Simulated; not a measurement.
An 18-atom cell of KWSbO6 (Ima2) from a materials database, relaxed with r2SCAN. The symmetry is Ima2 (No. 46, orthorhombic); a = 7.190 Å, b = 10.100 Å, c = 7.538 Å in the conventional setting, 15.21 Å³ an atom. K has 6 O at 2.76–3.19 Å; Sb has 6 O at 1.96–1.98 Å; W has 6 O at 1.76–2.26 Å; O has 2 Sb at 1.96 Å and 2 K at 2.82–3.02 Å; O has 2 W at 1.76–2.26 Å; O has 1 W at 1.89 Å and 1 Sb at 1.97 Å and 1 K at 3.19 Å; O has 1 W at 1.90 Å and 1 Sb at 1.98 Å and 1 K at 2.76 Å.

4 runs of a PAW code on this cell differ in the functional (and in the settings that go with it). Levels are in eV from each run's valence top; v1 is the last filled band, c1 the first empty one.

Run A, mean stress -1.5 GPa (compression positive):

| point | v4 | v3 | v2 | v1 | c1 | c2 |
| --- | --- | --- | --- | --- | --- | --- |
| Γ | -0.76 | -0.74 | -0.50 | -0.36 | 4.45 | 5.54 |
| X | -0.30 | -0.29 | -0.12 | -0.11 | 4.96 | 5.13 |
| F₀ | -0.44 | -0.32 | -0.08 | -0.05 | 4.81 | 5.23 |
| Λ₀ | -0.36 | -0.35 | -0.19 | -0.10 | 5.02 | 5.04 |
| R | -0.43 | -0.43 | -0.14 | -0.14 | 4.96 | 4.96 |
| W | -0.49 | -0.49 | -0.11 | -0.11 | 4.94 | 4.94 |

Run B, mean stress -1.5 GPa (compression positive):

| point | v4 | v3 | v2 | v1 | c1 | c2 |
| --- | --- | --- | --- | --- | --- | --- |
| Γ | -0.76 | -0.75 | -0.51 | -0.37 | 5.21 | 6.31 |
| X | -0.29 | -0.28 | -0.12 | -0.11 | 5.73 | 5.90 |
| F₀ | -0.43 | -0.32 | -0.08 | -0.05 | 5.58 | 6.00 |
| Λ₀ | -0.36 | -0.35 | -0.19 | -0.10 | 5.79 | 5.81 |
| R | -0.43 | -0.43 | -0.15 | -0.15 | 5.73 | 5.73 |
| W | -0.49 | -0.49 | -0.12 | -0.12 | 5.71 | 5.71 |

Run C, mean stress +5.2 GPa (compression positive):

| point | v4 | v3 | v2 | v1 | c1 | c2 |
| --- | --- | --- | --- | --- | --- | --- |
| Γ | -0.75 | -0.69 | -0.49 | -0.35 | 2.96 | 4.07 |
| X | -0.33 | -0.29 | -0.14 | -0.08 | 3.49 | 3.66 |
| F₀ | -0.45 | -0.33 | -0.10 | -0.04 | 3.35 | 3.75 |
| Λ₀ | -0.39 | -0.36 | -0.15 | -0.12 | 3.53 | 3.57 |
| R | -0.42 | -0.42 | -0.13 | -0.13 | 3.47 | 3.47 |
| W | -0.48 | -0.48 | -0.11 | -0.11 | 3.45 | 3.45 |

Run D, mean stress 0.0 GPa (compression positive):

| point | v4 | v3 | v2 | v1 | c1 | c2 |
| --- | --- | --- | --- | --- | --- | --- |
| Γ | -0.77 | -0.71 | -0.50 | -0.35 | 3.43 | 4.42 |
| X | -0.32 | -0.31 | -0.14 | -0.09 | 3.86 | 4.03 |
| F₀ | -0.46 | -0.34 | -0.10 | -0.04 | 3.74 | 4.13 |
| Λ₀ | -0.38 | -0.37 | -0.16 | -0.12 | 3.93 | 3.94 |
| R | -0.43 | -0.43 | -0.13 | -0.13 | 3.88 | 3.88 |
| W | -0.49 | -0.49 | -0.11 | -0.11 | 3.86 | 3.86 |

Task: Match the runs to PBE, r2SCAN, HSE06, PBE0.

Result: A is HSE06, B is PBE0, C is PBE, D is r2SCAN. In order of the gap: PBE 2.96, r2SCAN 3.43, HSE06 4.45, PBE0 5.21 eV. The stress vanishes for r2SCAN, which relaxed the cell.

(Simulation; spin polarisation is off.)

Spin-orbit coupling is left out, which matters wherever the heavy atoms make up the band edges.

The stress of a hybrid is loosely converged in these runs.

Wall time of the runs with 18 atoms in the input: r2SCAN single point, 5.4 s; PBE band structure, 9.5 s; r2SCAN relaxation, 22 s; PBE relaxation, 38 s; HSE06 single point, 2.1 min; PBE0 single point, 2.3 min. They ran on one NVIDIA H100 GPU, with 4 threads of AMD EPYC 7R13 (Zen 3). The times give a sense of scale, and aren't a controlled comparison. The hosts were shared, so the times are rough. The program was a development build.
